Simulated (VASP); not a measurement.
LiO: single point with HSE(alpha, omega)

Crystal: LiO.

```xyz
2
Lattice="2.6716 0.0000 0.0000 0.0000 2.6716 0.0000 0.0000 0.0000 2.1319" Properties=species:S:1:pos:R:3 pbc="T T T"
O     1.3358    1.3358    1.0659
Li    0.0000    0.0000    0.0000
```

The cell comes from a database or a generator and needn't be the stable form of this composition.

```yaml
Program: VASP 6.6.1
Task: single point
Functional: HSE(alpha, omega)
Potentials_or_basis: VASP PAW PBE potentials, release 64 (O, Li_sv)
Cutoff: 520 eV
k_mesh: 5 × 5 × 6
Occupations: fermi-dirac, width 0.05 eV
Spin: no spin polarisation
Screening_parameter: 0.3
Grid_for_exact_exchange_PRECFOCK: Fast
Further_INCAR_settings: ALGO = Normal; EDIFF = 1e-07
```

The band gap on the k mesh is none (metal or under the smearing width).

Levels at points of the mesh, in eV from the Fermi level:
| k point | band 1 | band 2 | band 3 | band 4 | band 5 | band 6 | band 7 | band 8 |
| --- | --- | --- | --- | --- | --- | --- | --- | --- |
| (0.00, 0.00, 0.00) | -47.14 | -20.77 | -2.34 | -2.34 | 2.85 | 9.38 | 15.58 | 20.11 |
| (0.00, 0.00, 0.50) | -46.92 | -18.10 | -6.07 | -0.65 | -0.65 | 9.48 | 17.98 | 19.44 |

It took 4.1 min on 1 thread of Intel(R) Xeon(R) Platinum 8375C CPU @ 2.90GHz (Ice Lake) (shared host), peak memory 0.22 GiB.

Caveat: the k mesh is coarse (spacing up to 0.49 Å⁻¹), so the values aren't converged, least of all with exact exchange; an odd number of electrons without spin polarisation forces a metal; a magnetic or distorted state may lie lower.
